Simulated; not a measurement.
**NiPt under changes of volume**

One of the cells (13.139 Å³/atom); the others are scaled copies at fixed shape and fractional positions:

```
Pt Ni
1.0
     2.70994    0.00000    0.00000
     0.00000    2.70994    0.00000
     0.00000    0.00000    3.57832
Pt Ni
1 1
Cartesian
  0.0000 0.0000 0.0000
  1.3550 1.3550 1.7892
```

The cell comes from a database or a generator and needn't be the stable form of this composition.

```yaml
Program: an electronic-structure code
Functional: PBEsol
Potentials_or_basis: all-electron LAPW, scalar-relativistic
Cutoff: 291 eV (chosen from the basis error)
Basis_error_allowed: 0.001 eV/atom
k_mesh: 10 × 10 × 8
Occupations: fermi-dirac, width 0.05 eV
Spin: collinear spin, ferromagnetic start
Starting_moments: "[0.0, 1.0] μB"
```

| volume (Å³/atom) | energy over the lowest point (meV/atom) | pressure (GPa) | moment (μB per cell) |
| --- | --- | --- | --- |
| 12.351 | ? | ? | ? |
| 12.614 | 3.46 | 4.8 | 1.04 |
| 12.876 | 0.00 | -0.6 | 1.07 |
| 13.139 | 4.99 | -5.4 | 1.10 |
| 13.402 | 17.46 | -9.6 | 1.12 |
| 13.665 | 36.52 | -13.4 | 1.14 |
| 13.928 | 61.37 | -16.6 | 1.15 |

Task: What does the run at 12.351 Å³/atom give?

Result: Energy over the lowest point 16.42 meV/atom; pressure 10.8 GPa; moment 0.97 μB per cell.

Worked out: A Birch-Murnaghan fit of order 3 (a polynomial in V^(-2/3)) to the other rows has its minimum at 12.85 Å³/atom with B0 = V·E''(V) = 256 GPa and B' = 5.2 at fixed shape and positions, which overstates the stiffness. It gives 16.54 meV/atom at 12.351 Å³/atom, against the run's 16.42, and -dE/dV = 11.2 GPa, against 10.8. A parabola through the other rows of the moment, of slope 0.152 μB per Å³/atom there, extrapolates to 1.00 μB, against the run's 0.97.

Energies are extrapolated to zero smearing.

Time and hardware: 7 timed runs behind this (PBEsol single point; inputs of 2 atoms) took 61 to 76 s of wall time each (median 70 s), on 2 threads of Arm Neoverse V1. Launch command: `dft run input.yaml --threads 2 --pin off --max-ram 6144MiB --backend cpu --events-out ev --progress --plain --runs-dir out`. The hosts were shared, and the program was a development build.
